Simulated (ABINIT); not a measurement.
Wanted: the native input for an ABINIT 10.8.3 (patched build) run.

```
Task                : single point
Functional          : PBEsol
Potentials or basis : PseudoDojo NC SR PBEsol v0.4.1 standard
Cutoff              : 1252 eV
k mesh              : 7 × 7 × 7
Occupations         : fermi-dirac, width 0.05 eV
Spin                : no spin polarisation
```

Crystal: Cu3Pd.

```
CELL_PARAMETERS angstrom
3.69700 0.00000 0.00000
0.00000 3.69700 0.00000
0.00000 0.00000 3.65900
ATOMIC_POSITIONS crystal
Pd 0.99107 0.01098 0.00423
Cu 0.48881 0.48942 0.99614
Cu 0.50330 0.99100 0.50230
Cu 0.99838 0.48512 0.49362
```

The cell isn't the ideal one: atoms moved at random, drawn with an rms of 0.05 Å.

The input as run:

run.abi

```
pp_dirpath "./"
pseudos "Pd.upf, Cu.upf"

acell 3*1.0 Angstrom
rprim
     3.6970000000     0.0000000000     0.0000000000
     0.0000000000     3.6970000000     0.0000000000
     0.0000000000     0.0000000000     3.6590000000
ntypat 2
znucl 46 29
natom 4
typat 1 2 2 2
xcart
    -0.0623738425     0.0767377112     0.0292276249
     3.4149539035     3.4192784340    -0.0267038295
     3.5161786575    -0.0628489121     3.4731296551
    -0.0113457796     3.3892093235     3.4131739572
chkprim 0
chksymtnons 0
tolsym 1.0e-6

ecut 46.0

kptopt 1
ngkpt 7 7 7
nshiftk 1
shiftk 0.0 0.0 0.0

ixc -116133

nband 45
occopt 3
tsmear 0.00183747

nstep 100
tolvrs 1.0e-10

iomode 3
prtwf 0
prteig 0
prtebands 0
enunit 2
prtden 1
prtvha 1
prtvclmb 1
prtpot 1
prtelf 1
```

Potentials or basis: PseudoDojo NC SR PBEsol v0.4.1 standard.

Run with:

```bash
$ mpirun --bind-to none -np 4 abinit run.abi > log 2>&1
```

It gave:

```json
{
 "Pressure": "-3.6 GPa",
 "Largest force": "0.938 eV/Å",
 "Band gap on the k mesh": "none (metal or under the smearing width)",
 "Valence electrons inside the program's atomic spheres": "Pd 15.29; Cu 17.33, 17.34"
}
```

Run time: 8 min on 4 MPI ranks on Intel(R) Xeon(R) Platinum 8488C (Sapphire Rapids) (shared host), peak memory 0.88 GiB a rank.
